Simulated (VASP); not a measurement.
A run of VASP 6.6.1:

INCAR

```
PREC = Accurate ; ENCUT = 600
EDIFF = 1E-6 ; ISMEAR = -1
SIGMA = 0.05 ; LREAL = False
LASPH = True ; NELM = 80
ALGO = Fast ; ISIF = 3
LWAVE = False ; LCHARG = False
GGA = PS ; IVDW = 11
IBRION = 2 ; NSW = 60
EDIFFG = -0.02
```

The input KPOINTS:

```
regular mesh
0
Gamma
  9 9 3
```

File POSCAR:

```
TaS2
1.0
    3.3385202152      0.0000000000      0.0000000000
   -1.6692601076      2.8912433174      0.0000000000
    0.0000000000      0.0000000000     12.5510734900
Ta S
2 4
Direct
    0.0000000000      0.0000000000      0.7500000000
    0.0000000000      0.0000000000      0.2500000000
    0.3333333333      0.6666666667      0.3734672200
    0.6666666667      0.3333333333      0.8734672200
    0.6666666667      0.3333333333      0.6265327800
    0.3333333333      0.6666666667      0.1265327800
```

Potentials or basis: VASP PAW PBE potentials, release 64 (Ta_pv, S).

Launch:

```console
$ cat potpaw_PBE.64/Ta_pv/POTCAR potpaw_PBE.64/S/POTCAR > POTCAR
$ mpirun -np 1 vasp_std > vasp.out
```

Hardware: 1 thread of Intel(R) Xeon(R) Platinum 8559C (Emerald Rapids) (shared host).

Problem. Estimate the wall time of this run.

Solution. It took 11 min on 1 thread of Intel(R) Xeon(R) Platinum 8559C (Emerald Rapids), with other jobs on the host, peak memory 0.35 GiB. Counts: scf iterations 153, k points 24, ion steps 15.
